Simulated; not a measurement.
# SiO2: symmetry broken, then relaxed and further scans, part 2 of 3

This session takes SiO2 and sets out to break the symmetry and see whether a relaxation comes back and disturb the structure and relax it again.

DFT PBE, scalar-relativistic, plane waves, PAW. Earlier steps stand in the parts before.

## 5. Relaxing from there

Contents of input.yaml:

```yaml
crystal:
  lattice:
    - [5.0206346322, 0.0, 0.0]
    - [-2.5103173161, 4.3479971346, 0.0]
    - [0.0, 0.0, 5.5093019293]
  atoms:
    - { symbol: Si, position: [0.479162347, 0.005475156, 0.6586864691] }
    - { symbol: Si, position: [0.0026236855, 0.4820138175, 0.3253531358] }
    - { symbol: Si, position: [0.526085024, 0.5289364945, -0.0079801975] }
    - { symbol: O, position: [0.2583651342, 0.4199385688, 0.1974374645] }
    - { symbol: O, position: [0.5645471029, 0.7974767876, 0.9359259091] }
    - { symbol: O, position: [0.1613456496, 0.7497337074, 0.5307707979] }
    - { symbol: O, position: [0.4170870983, 0.2612166047, 0.7866021404] }
    - { symbol: O, position: [0.8439017215, 0.5910117433, 0.1199354737] }
    - { symbol: O, position: [0.7468822369, 0.1641971201, 0.4532688071] }
basis:
  ecutwfc: 420
kpoints:
  mp_grid: { grid: [6, 6, 4] }
hamiltonian:
  xc: pbe
scf:
  occupations: { method: gaussian, width: 0.05 }
output:
  forces: true
  stress: true
  eigenvalues: true
relax:
  adjacent_minimum: "off"
  f_tol: 0.01
  max_steps: 80
  cell: { stress_tol: 0.1 }
```

Command:

```
$ dft run input.yaml --threads 2 --pin off --max-ram 5120MiB --backend cpu --events-out ev --progress --plain --runs-dir out
```

Output:

```text
Warning: RAYON_NUM_THREADS=2 ignored (pool sized by the plan → 2); use --threads N
Engine: dft, aarch64-unknown-linux-gnu
Pseudopotentials: kind: paw
Pseudopotential: Si, paw, valence charge 4, recommended cutoff 420 eV (normal), Si.paw
Pseudopotential: O, paw, valence charge 6, recommended cutoff 420 eV (normal), O.paw
Functional definition: PBE
  parameter kappa = 0.804
  parameter beta = 0.06672455060314922
  exchange = pbe_x(kappa = kappa, mu = beta*pi^2/3)
  correlation = pbe_c(beta = beta)
Crystal: 9 atoms, lattice volume = 120.266 Å³
Basis set: ecut = 420 eV, 2365 PW (Γ), exchange–correlation on 72×72×80 points (8 copies of the dense FFT grid, shifted against one another)
Bands: 33, of which v1, the nominal top of the filled ones, is band 24 counted from 1 (23 counted from 0)
Symmetry: 1 space group operations
Space group: P1 (ITA 1), of the structure as read, at distance tolerance 4.9e-5 Å
k-points: 76 of 144 (time reversal used)
Non-local potential: Si, projectors of the file, l = 0: 2, l = 1: 2, l = 2: 2
Non-local potential: O, projectors of the file, l = 0: 2, l = 1: 2, l = 2: 1
PAW form: soft (Blöchl's): semilocal exchange-correlation on the pseudo side does not see the compensation charge
PAW one-centre angular grid: Si, 110 points (default); XC on 64 Gauss nodes
PAW one-centre angular grid: O, 110 points (default); XC on 64 Gauss nodes
Initial density: superposition of atomic densities (neutral atoms: chi_scale 0, normalization atom), corrected by the library's trained network
Initial wavefunctions: pseudopotential atomic-orbital guess
Functional: x = pbe(κ = 0.804, μ = 0.2195149727645171), c = pbe(β = 0.06672455060314922)
SCF iter   1: F=—  HF=-5317.543489 eV  |F-HF|=—  |Δ(HF+E_count)|=         —  Δρ=2.35e-3  dr2=3.93e-3  ethr=1.77e-3  ⟨swp⟩=6.2  Hψ=13562  notcnv=0  defer=104
preconditioner: auto → Resta (q_TF=auto, 2.341 Å⁻¹)  ε∞=3.1  [insulator: Δε(μ)=4.725 eV  Ē_g=16.264 eV  σ=0.050 eV  W_gap=1.00  n_scr=22 (ndim 8)  ℏωp=23.5 eV  f_vac=0.147  D(μ)=0.00/eV (n_scr^D=0)  ε∞_Penn≈3.1]
SCF iter   2: F=—  HF=-5317.545508 eV  |F-HF|=—  |Δ(HF+E_count)|=   2.02e-3  Δρ=1.06e-3  dr2=6.76e-4  ethr=8.20e-6  ⟨swp⟩=2.1  Hψ=4622  notcnv=0  defer=185
SCF iter   3: F=—  HF=-5317.546177 eV  |F-HF|=—  |Δ(HF+E_count)|=   6.69e-4  Δρ=4.12e-4  dr2=1.57e-4  ethr=1.41e-6  ⟨swp⟩=2.2  Hψ=3660  notcnv=0  defer=185
SCF iter   4: F=—  HF=-5317.546319 eV  |F-HF|=—  |Δ(HF+E_count)|=   1.42e-4  Δρ=9.23e-5  dr2=9.97e-6  ethr=3.28e-7  ⟨swp⟩=2.0  Hψ=3564  notcnv=0  defer=185
SCF iter   5: F=—  HF=-5317.546328 eV  |F-HF|=—  |Δ(HF+E_count)|=   8.31e-6  Δρ=5.46e-5  dr2=2.81e-6  ethr=2.08e-8  ⟨swp⟩=2.0  Hψ=3785  notcnv=0  defer=185
SCF iter   6: F=—  HF=-5317.546328 eV  |F-HF|=—  |Δ(HF+E_count)|=   3.74e-8  Δρ=1.65e-5  dr2=2.64e-7  ethr=5.85e-9  ⟨swp⟩=2.0  Hψ=3735  notcnv=0  defer=185
SCF iter   7: F=-5317.546328 eV  HF=-5317.546328 eV  |F-HF|=2.91e-8  |Δ(HF+E_count)|=   1.32e-7  Δρ=4.26e-6  dr2=2.13e-8  ethr=2.08e-10  ⟨swp⟩=11.6  Hψ=12512  notcnv=0
SCF 1 converged in 7 iterations: F = -5317.546328 eV  dr2 = 2.13e-8
relax step   1: F+E_penalty+E_count = -5317.54632771 eV  Δ(F+E_penalty+E_count) = +0.000e0 eV  max|allowed force component| = 2.638e1 eV/Å  Δτ_max = 0.0000 Å  P = +13.881 GPa  Ω = 120.266 Å³  (7 SCF iters, dr2 threshold 1.00e-7 eV, accepted)
Crystal: 9 atoms, lattice volume = 119.320 Å³
Basis set: ecut = 420 eV, 2345 PW (Γ), exchange–correlation on 72×72×80 points (8 copies of the dense FFT grid, shifted against one another)
Initial density: handed on by an earlier stage of this run
Initial wavefunctions: those handed on with the density
iter 1 solved again at ethr=1.17e-3 eV; its pass at ethr=3.10e-3 eV (dr2=5.63e-1 eV) is discarded
SCF iter   1: F=—  HF=-5321.095790 eV  |F-HF|=—  |Δ(HF+E_count)|=         —  Δρ=2.34e-2  dr2=5.61e-1  ethr=1.17e-3  ⟨swp⟩=1.9  Hψ=14382  notcnv=0
preconditioner: auto → Resta (q_TF=auto, 2.344 Å⁻¹)  ε∞=3.0  [insulator: Δε(μ)=5.276 eV  Ē_g=16.458 eV  σ=0.050 eV  W_gap=1.00  n_scr=22 (ndim 8)  ℏωp=23.6 eV  f_vac=0.136  D(μ)=0.00/eV (n_scr^D=0)  ε∞_Penn≈3.0]
SCF iter   2: F=—  HF=-5320.918945 eV  |F-HF|=—  |Δ(HF+E_count)|=   1.77e-1  Δρ=1.05e-2  dr2=9.62e-2  ethr=1.17e-3  ⟨swp⟩=3.7  Hψ=4812  notcnv=0
SCF iter   3: F=—  HF=-5320.886809 eV  |F-HF|=—  |Δ(HF+E_count)|=   3.21e-2  Δρ=2.04e-3  dr2=3.89e-3  ethr=2.00e-4  ⟨swp⟩=3.0  Hψ=5239  notcnv=0  defer=6
SCF iter   4: F=—  HF=-5320.886054 eV  |F-HF|=—  |Δ(HF+E_count)|=   7.55e-4  Δρ=7.57e-4  dr2=4.23e-4  ethr=8.10e-6  ⟨swp⟩=2.0  Hψ=4063  notcnv=0  defer=6
SCF iter   5: F=—  HF=-5320.886050 eV  |F-HF|=—  |Δ(HF+E_count)|=   4.91e-6  Δρ=1.99e-4  dr2=3.86e-5  ethr=8.82e-7  ⟨swp⟩=2.0  Hψ=4356  notcnv=0  defer=6
SCF iter   6: F=—  HF=-5320.886061 eV  |F-HF|=—  |Δ(HF+E_count)|=   1.18e-5  Δρ=9.36e-5  dr2=8.31e-6  ethr=8.03e-8  ⟨swp⟩=2.0  Hψ=3882  notcnv=0  defer=6
SCF iter   7: F=-5320.886061 eV  HF=-5320.886061 eV  |F-HF|=2.14e-7  |Δ(HF+E_count)|=   6.70e-7  Δρ=1.58e-5  dr2=2.89e-7  ethr=1.87e-9  ⟨swp⟩=6.5  Hψ=13567  notcnv=0
SCF 2 converged in 7 iterations: F = -5320.886061 eV  dr2 = 2.89e-7
relax step   2: F+E_penalty+E_count = -5320.88606092 eV  Δ(F+E_penalty+E_count) = -3.340e0 eV  max|allowed force component| = 1.047e1 eV/Å  Δτ_max = 0.1647 Å  P = +4.425 GPa  Ω = 119.320 Å³  energy of the carried Pulay correction = +3.348e-3 eV  (7 SCF iters, dr2 threshold 9.00e-7 eV, accepted)
Crystal: 9 atoms, lattice volume = 119.196 Å³
Basis set: ecut = 420 eV, 2341 PW (Γ), exchange–correlation on 72×72×80 points (8 copies of the dense FFT grid, shifted against one another)
iter 1 solved again at ethr=9.85e-4 eV; its pass at ethr=3.10e-3 eV (dr2=4.73e-1 eV) is discarded
SCF iter   1: F=—  HF=-5322.322393 eV  |F-HF|=—  |Δ(HF+E_count)|=         —  Δρ=2.03e-2  dr2=4.82e-1  ethr=9.85e-4  ⟨swp⟩=1.8  Hψ=14345  notcnv=0
preconditioner: auto → Resta (q_TF=auto, 2.345 Å⁻¹)  ε∞=3.0  [insulator: Δε(μ)=5.633 eV  Ē_g=16.743 eV  σ=0.050 eV  W_gap=1.00  n_scr=22 (ndim 8)  ℏωp=23.6 eV  f_vac=0.143  D(μ)=0.00/eV (n_scr^D=0)  ε∞_Penn≈3.0]
SCF iter   2: F=—  HF=-5322.160790 eV  |F-HF|=—  |Δ(HF+E_count)|=   1.62e-1  Δρ=8.81e-3  dr2=8.93e-2  ethr=9.85e-4  ⟨swp⟩=3.2  Hψ=5035  notcnv=0  defer=1
SCF iter   3: F=—  HF=-5322.128888 eV  |F-HF|=—  |Δ(HF+E_count)|=   3.19e-2  Δρ=2.32e-3  dr2=4.27e-3  ethr=1.86e-4  ⟨swp⟩=3.1  Hψ=5228  notcnv=0  defer=4
SCF iter   4: F=—  HF=-5322.127972 eV  |F-HF|=—  |Δ(HF+E_count)|=   9.16e-4  Δρ=7.17e-4  dr2=4.77e-4  ethr=8.90e-6  ⟨swp⟩=2.0  Hψ=4266  notcnv=0  defer=4
SCF iter   5: F=—  HF=-5322.127966 eV  |F-HF|=—  |Δ(HF+E_count)|=   5.86e-6  Δρ=1.89e-4  dr2=4.02e-5  ethr=9.94e-7  ⟨swp⟩=2.6  Hψ=4421  notcnv=0  defer=5
SCF iter   6: F=—  HF=-5322.127976 eV  |F-HF|=—  |Δ(HF+E_count)|=   9.31e-6  Δρ=9.10e-5  dr2=7.89e-6  ethr=8.37e-8  ⟨swp⟩=2.0  Hψ=3883  notcnv=0  defer=5
SCF iter   7: F=-5322.127976 eV  HF=-5322.127976 eV  |F-HF|=2.70e-7  |Δ(HF+E_count)|=   2.82e-7  Δρ=1.54e-5  dr2=2.58e-7  ethr=1.87e-9  ⟨swp⟩=6.6  Hψ=13732  notcnv=0
SCF 3 converged in 7 iterations: F = -5322.127976 eV  dr2 = 2.58e-7
relax step   3: F+E_penalty+E_count = -5322.12797627 eV  Δ(F+E_penalty+E_count) = -1.242e0 eV  max|allowed force component| = 2.074e0 eV/Å  Δτ_max = 0.2000 Å  P = +2.068 GPa  Ω = 119.196 Å³  energy of the carried Pulay correction = +3.790e-3 eV  (7 SCF iters, dr2 threshold 9.00e-7 eV, accepted)
Crystal: 9 atoms, lattice volume = 119.927 Å³
Basis set: ecut = 420 eV, 2357 PW (Γ), exchange–correlation on 72×72×80 points (8 copies of the dense FFT grid, shifted against one another)
iter 1 solved again at ethr=1.12e-4 eV; its pass at ethr=3.10e-3 eV (dr2=5.36e-2 eV) is discarded
SCF iter   1: F=—  HF=-5322.243836 eV  |F-HF|=—  |Δ(HF+E_count)|=         —  Δρ=7.39e-3  dr2=5.45e-2  ethr=1.12e-4  ⟨swp⟩=2.6  Hψ=13103  notcnv=0
preconditioner: auto → Resta (q_TF=auto, 2.342 Å⁻¹)  ε∞=3.0  [insulator: Δε(μ)=5.684 eV  Ē_g=16.661 eV  σ=0.050 eV  W_gap=1.00  n_scr=22 (ndim 8)  ℏωp=23.5 eV  f_vac=0.148  D(μ)=0.00/eV (n_scr^D=0)  ε∞_Penn≈3.0]
SCF iter   2: F=—  HF=-5322.226737 eV  |F-HF|=—  |Δ(HF+E_count)|=   1.71e-2  Δρ=3.24e-3  dr2=1.07e-2  ethr=1.12e-4  ⟨swp⟩=2.7  Hψ=4556  notcnv=0
SCF iter   3: F=—  HF=-5322.223400 eV  |F-HF|=—  |Δ(HF+E_count)|=   3.34e-3  Δρ=1.20e-3  dr2=1.24e-3  ethr=2.22e-5  ⟨swp⟩=2.1  Hψ=3875  notcnv=0
SCF iter   4: F=—  HF=-5322.223157 eV  |F-HF|=—  |Δ(HF+E_count)|=   2.43e-4  Δρ=3.05e-4  dr2=1.02e-4  ethr=2.59e-6  ⟨swp⟩=2.0  Hψ=3909  notcnv=0
SCF iter   5: F=—  HF=-5322.223176 eV  |F-HF|=—  |Δ(HF+E_count)|=   1.91e-5  Δρ=1.08e-4  dr2=1.07e-5  ethr=2.12e-7  ⟨swp⟩=2.8  Hψ=4472  notcnv=0
SCF iter   6: F=—  HF=-5322.223177 eV  |F-HF|=—  |Δ(HF+E_count)|=   8.15e-7  Δρ=3.55e-5  dr2=1.33e-6  ethr=2.24e-8  ⟨swp⟩=2.0  Hψ=3942  notcnv=0
SCF iter   7: F=-5322.223178 eV  HF=-5322.223178 eV  |F-HF|=5.70e-8  |Δ(HF+E_count)|=   7.99e-7  Δρ=8.42e-6  dr2=7.72e-8  ethr=1.87e-9  ⟨swp⟩=8.0  Hψ=11646  notcnv=0
SCF 4 converged in 7 iterations: F = -5322.223178 eV  dr2 = 7.72e-8
relax step   4: F+E_penalty+E_count = -5322.22317767 eV  Δ(F+E_penalty+E_count) = -9.520e-2 eV  max|allowed force component| = 4.050e-2 eV/Å  Δτ_max = 0.0772 Å  P = +0.336 GPa  Ω = 119.927 Å³  energy of the carried Pulay correction = +1.199e-3 eV  (7 SCF iters, dr2 threshold 9.00e-7 eV, accepted)
Crystal: 9 atoms, lattice volume = 120.159 Å³
iter 1 solved again at ethr=2.50e-6 eV; its pass at ethr=3.10e-3 eV (dr2=1.20e-3 eV) is discarded
SCF iter   1: F=—  HF=-5322.223355 eV  |F-HF|=—  |Δ(HF+E_count)|=         —  Δρ=1.24e-3  dr2=1.29e-3  ethr=2.50e-6  ⟨swp⟩=2.3  Hψ=12077  notcnv=0
preconditioner: auto → Resta (q_TF=auto, 2.341 Å⁻¹)  ε∞=3.0  [insulator: Δε(μ)=5.682 eV  Ē_g=16.654 eV  σ=0.050 eV  W_gap=1.00  n_scr=22 (ndim 8)  ℏωp=23.5 eV  f_vac=0.147  D(μ)=0.00/eV (n_scr^D=0)  ε∞_Penn≈3.0]
SCF iter   2: F=—  HF=-5322.223026 eV  |F-HF|=—  |Δ(HF+E_count)|=   3.29e-4  Δρ=6.33e-4  dr2=3.15e-4  ethr=2.50e-6  ⟨swp⟩=2.0  Hψ=3933  notcnv=0
SCF iter   3: F=—  HF=-5322.222954 eV  |F-HF|=—  |Δ(HF+E_count)|=   7.13e-5  Δρ=1.89e-4  dr2=3.02e-5  ethr=6.57e-7  ⟨swp⟩=2.8  Hψ=4379  notcnv=0
SCF iter   4: F=—  HF=-5322.222949 eV  |F-HF|=—  |Δ(HF+E_count)|=   5.57e-6  Δρ=4.51e-5  dr2=1.53e-6  ethr=6.28e-8  ⟨swp⟩=2.0  Hψ=3886  notcnv=0
SCF iter   5: F=-5322.222950 eV  HF=-5322.222950 eV  |F-HF|=1.15e-9  |Δ(HF+E_count)|=   8.69e-7  Δρ=1.46e-5  dr2=1.97e-7  ethr=1.14e-9  ⟨swp⟩=7.2  Hψ=11758  notcnv=0
SCF 5 converged in 5 iterations: F = -5322.222950 eV  dr2 = 1.97e-7
relax step   5: F+E_penalty+E_count = -5322.22294973 eV  Δ(F+E_penalty+E_count) = +2.279e-4 eV  max|allowed force component| = 3.685e-3 eV/Å  Δτ_max = 0.0100 Å  P = +0.040 GPa  Ω = 120.159 Å³  energy of the carried Pulay correction = +3.784e-4 eV  (5 SCF iters, dr2 threshold 5.46e-7 eV, accepted)
Initial wavefunctions: pseudopotential atomic-orbital guess (no wavefunctions were taken with the density)
iter 1 solved again at ethr=1.65e-7 eV; its pass at ethr=3.10e-3 eV (dr2=7.93e-5 eV) is discarded
SCF iter   1: F=—  HF=-5322.222379 eV  |F-HF|=—  |Δ(HF+E_count)|=         —  Δρ=1.79e-5  dr2=2.02e-7  ethr=1.65e-7  ⟨swp⟩=3.1  Hψ=20761  notcnv=0
preconditioner: auto → Resta (q_TF=auto, 2.341 Å⁻¹)  ε∞=3.0  [insulator: Δε(μ)=5.685 eV  Ē_g=16.657 eV  σ=0.050 eV  W_gap=1.00  n_scr=22 (ndim 8)  ℏωp=23.5 eV  f_vac=0.146  D(μ)=0.00/eV (n_scr^D=0)  ε∞_Penn≈3.0]
SCF iter   2: F=—  HF=-5322.222377 eV  |F-HF|=—  |Δ(HF+E_count)|=   1.70e-6  Δρ=8.29e-6  dr2=4.77e-8  ethr=4.21e-10  ⟨swp⟩=2.4  Hψ=4495  notcnv=0
SCF iter   3: F=—  HF=-5322.222377 eV  |F-HF|=—  |Δ(HF+E_count)|=   4.32e-8  Δρ=4.21e-6  dr2=1.65e-8  ethr=9.93e-11  ⟨swp⟩=2.1  Hψ=3823  notcnv=0
SCF iter   4: F=—  HF=-5322.222377 eV  |F-HF|=—  |Δ(HF+E_count)|=   2.42e-8  Δρ=7.95e-7  dr2=5.38e-10  ethr=3.45e-11  ⟨swp⟩=2.6  Hψ=4312  notcnv=0
SCF iter   5: F=-5322.222377 eV  HF=-5322.222377 eV  |F-HF|=4.46e-11  |Δ(HF+E_count)|=  6.03e-10  Δρ=4.17e-7  dr2=1.61e-10  ethr=1.00e-12  ⟨swp⟩=6.2  Hψ=9623  notcnv=0
SCF 6 converged in 5 iterations: F = -5322.222377 eV  dr2 = 1.61e-10
relax step   6: F+E_penalty+E_count = -5322.22237741 eV  Δ(F+E_penalty+E_count) = +5.723e-4 eV  max|allowed force component| = 3.644e-3 eV/Å  Δτ_max = 0.0000 Å  P = +0.046 GPa  Ω = 120.159 Å³  stress off target by 5.33e-2 GPa  SCF on the basis re-selected at this cell (its energy is not comparable with the rows above)  (5 SCF iters)
basis re-selected at this cell: Δ(F+E_penalty+E_count) = +5.723e-4 eV, ΔP = +0.006 GPa vs the last step (what re-selecting the basis moved, of the pressure what is left beyond the Pulay correction that the steps carried, after the strain that the cell walked since its last selection, with what the two solves' SCF thresholds leave and, on support functions, any second-order correction that the steps lacked; it is no measure of the basis error at this ecutwfc). This SCF's stress stands 5.33e-2 GPa from its target on what of the cell is left free (relax.cell.stress_tol is 1.00e-1 GPa) and its largest allowed force component is 3.64e-3 eV/Å (relax.f_tol is 1.00e-2 eV/Å): within both
SCF converged after 5 iterations
Free energy (F): -5322.222377 eV
Harris-Foulkes:  -5322.222377 eV  (|F-HF|=4.46e-11)
Internal energy: -5322.222377 eV  (E = F + TS)
E sigma→0 (E₀):  -5322.222377 eV
Fermi energy:    4.842552 eV
--- Per-component energies (eV) ---
  E_band       = -228.460097
  E_kinetic    = 1204.131641
  E_local      = -3053.263750  (includes V_loc(G=0)·N_el)
  E_nonlocal   = 359.405985
  E_hartree    = 1100.226233
  E_xc         = -611.722410
  E_vxc        = -709.906525  (∫ρ·V_xc dr)
  E_paw        = -2493.281959  (= ΣΔE_a)
  E_vpaw       = -229.296057  (= ΣTr[D̂ρ^β])
  E_aug_tail   = 0.015602  (compensation charges beyond the density's cutoff)
  E_ewald      = -1827.733718
  E_smearing   = -0.000000  (= −TS)
  E_closure    = 0.000000  (closes the sum)
  Σ components = -5322.222377   (vs F -5322.222377, Δ=0.00e0)
--- Forces (eV/Å), atoms counted from 1 ---
  atom   1  Si    -0.00098639     0.00021611     0.00098591
  atom   2  Si     0.00061910    -0.00158335     0.00002958
  atom   3  Si     0.00004891     0.00130094    -0.00033236
  atom   4  O     -0.00076546     0.00274964    -0.00131658
  atom   5  O     -0.00290835    -0.00095436    -0.00046844
  atom   6  O      0.00340937    -0.00164326    -0.00082349
  atom   7  O      0.00333305     0.00205481    -0.00035808
  atom   8  O     -0.00032576    -0.00364359     0.00154793
  atom   9  O     -0.00242454     0.00150325     0.00073543
  max |Σ_I F_I| component: 1.82e-7 eV/Å
--- Stress (GPa, compression-positive) ---
        0.046778       0.002194       0.005270
        0.002194       0.048135       0.003120
        0.005270       0.003133       0.043492
  P = ⅓ Tr σ = 0.0461 GPa (0.461 kbar)
--- Band table (eV; the first three rows and the last of 76) ---
  k-point 0: bands = ["-17.2259", "-15.7846", "-15.7842", "-15.1838", "-15.1513", "-15.1511", "-6.2422", "-6.2396", "-3.4007", "-3.3005", "-3.1498", "-3.1492", "-0.7756", "-0.7733", "-0.6599", "-0.3928", "0.5128", "0.5138", "0.5148", "1.0505", "1.0526", "1.4966", "1.6691", "1.6724", "7.6847", "11.0920", "11.0926", "11.3548", "11.3598", "12.4512", "13.2332", "13.9629", "14.6069"]
  k-point 1: bands = ["-17.1124", "-16.3146", "-15.3463", "-15.1803", "-15.1614", "-15.1429", "-7.0427", "-5.1905", "-3.5475", "-3.4573", "-3.4561", "-2.7534", "-0.8497", "-0.5713", "-0.5560", "-0.2227", "0.2406", "0.4079", "0.4961", "0.5357", "1.0042", "1.6210", "1.7373", "1.9287", "8.2631", "10.8275", "10.9835", "11.0107", "11.9141", "12.5964", "12.6913", "13.8781", "14.1250"]
  k-point 2: bands = ["-16.7904", "-16.7898", "-15.1720", "-15.1715", "-15.1713", "-15.1396", "-7.3461", "-4.1962", "-4.1960", "-3.5584", "-3.5557", "-2.5460", "-0.6237", "-0.6222", "-0.4738", "0.0418", "0.0447", "0.1735", "0.1739", "0.4565", "0.8669", "1.8680", "1.8724", "1.8786", "9.5822", "9.5830", "10.7995", "11.5821", "11.5839", "12.4425", "13.2191", "13.2222", "13.5736"]
  k-point 75: bands = ["-16.7202", "-16.2997", "-15.8457", "-15.2322", "-15.1792", "-15.1739", "-6.2252", "-5.2666", "-4.3916", "-3.2348", "-3.0058", "-2.8628", "-1.0873", "-1.0620", "-0.3559", "-0.0637", "-0.0160", "0.5272", "0.7608", "0.8561", "1.1574", "1.2362", "1.4046", "1.7954", "10.3926", "10.9588", "11.4155", "11.5881", "11.9683", "12.2612", "12.3994", "13.0612", "13.1560"]
--- Relaxed structure (5 steps of the walk, 5 accepted, 1 SCFs on fresh bases) ---
  F+E_penalty+E_count = -5322.22237741 eV   max|allowed force component| = 3.644e-3 eV/Å   (the final SCF, on the basis selected at the relaxed cell)
  cell:  # Å, volume = 120.1591 Å³
    - [5.0181216891885425, -0.0006042047991292294, 0.0003694949660904844]
    - [-2.509584101299405, 4.347660163446677, 0.0005343001889670414]
    - [0.00040545856822425956, 0.000911097823674253, 5.5079506242564245]
  atoms:
    - { symbol: Si, position: [0.4762284121510589, -8.908227425597624e-5, 0.6666652374203741] }
    - { symbol: Si, position: [0.00010021401698260956, 0.47662350448238877, 0.3333294270260828] }
    - { symbol: Si, position: [0.5236669974796571, 0.5234782589281626, -2.2320230749452088e-6] }
    - { symbol: O, position: [0.2563935233940591, 0.4146817855433756, 0.2059986461932308] }
    - { symbol: O, position: [0.5855749229279905, 0.841205801588144, 0.8719281119944384] }
    - { symbol: O, position: [0.15815144573192008, 0.7442243037239102, 0.5388967179980287] }
    - { symbol: O, position: [0.41399461450982344, 0.25545754261087966, 0.7947918593197454] }
    - { symbol: O, position: [0.8419766974737607, 0.5857477346315886, 0.12737392109877546] }
    - { symbol: O, position: [0.743913172214748, 0.15867015066580628, 0.4610183110723994] }
```

Run time: 1.7 min. Hardware: 2 threads of Arm Neoverse V1, shared host; peak memory 0.51 GiB.

The steps of the relaxation:

```csv
step,E - E(step 1) (eV/cell),largest force component (eV/Å),pressure (GPa),volume (Å³)
1,0.0000,26.3786,13.88,120.27
2,-3.3397,10.4736,4.43,119.32
3,-4.5816,2.0735,2.07,119.20
4,-4.6768,0.0405,0.34,119.93
5,-4.6766,0.0037,0.04,120.16
6,-4.6760,0.0036,0.05,120.16
```

Step 1 is the start. Step 6 repeats the geometry before it on a plane-wave basis chosen anew for that cell, so its energy need not be comparable with the rows above.

|  | before | after | change |
| --- | --- | --- | --- |
| a (Å) | 5.021 | 5.018 | -0.1 % |
| b (Å) | 5.021 | 5.020 | 0.0 % |
| c (Å) | 5.509 | 5.508 | 0.0 % |
| α (°) | 90.00 | 89.99 | 0.0 % |
| volume (Å³/atom) | 13.36 | 13.35 | -0.1 % |
| shortest distance (Å) | 1.300 | 1.625 | +25.0 % |
| space group (0.01 Å) | P1 | P3_221 | changed |

## 6. Breaking the symmetry

Atom 8 moved 0.15 Å. Displacements in the unstrained cell, with the mean shift removed:

```tsv
atom	ux (Å)	uy (Å)	uz (Å)
Si1	0.000	0.011	-0.013
Si2	0.000	0.011	-0.013
Si3	0.000	0.011	-0.013
O4	0.000	0.011	-0.013
O5	0.000	0.011	-0.013
O6	0.000	0.011	-0.013
O7	0.000	0.011	-0.013
O8	-0.003	-0.084	0.104
O9	0.000	0.011	-0.013
```

(Continued in part 3 of 3.)
